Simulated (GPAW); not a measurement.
Crystal: Zr.

```
Zr
1.0
    -1.81000    1.81000    1.81000
     1.81000   -1.81000    1.81000
     1.81000    1.81000   -1.81000
Zr
1
Cartesian
  0.0000 0.0000 0.0000
```

This isn't the form of Zr at room conditions, which is hcp.

Base run:

| Item | Value |
| --- | --- |
| Program | GPAW 26.7.0 |
| Functional | PBE |
| Potentials or basis | GPAW PAW data sets (gpaw-data 1.2.1) |
| Cutoff | 600 eV |
| Basis | pw |
| k mesh | 10 × 10 × 10 |
| Occupations | fermi-dirac, width 0.05 eV |
| Spin | no spin polarisation |
| Hubbard terms | Zr d U = 4 eV |

Its results: band gap on the k mesh none (metal or under the smearing width); pressure 8.1 GPa.

**Question.** After a change of settings the same cell gave: band gap on the k mesh none (metal or under the smearing width); pressure -1.0 GPa. Which change was it?
A. hubbard terms from Zr d U = 4 eV to Zr d U = 2 eV
B. hubbard terms from Zr d U = 4 eV to Zr d U = 1 eV
C. hubbard terms from Zr d U = 4 eV to none

**Answer.** B.

Caveats: U without spin polarisation on a metal has little footing; the U is typed as a test and isn't derived for this compound.

Wall times: PBE single point, 22 s; PBE+U single point (7 runs), 20 to 25 s each. They ran on one thread of Intel Xeon Platinum 8259CL (Skylake/Cascade Lake). The times give a sense of scale, and aren't a controlled comparison. The hosts were shared with other jobs, which can slow a run.
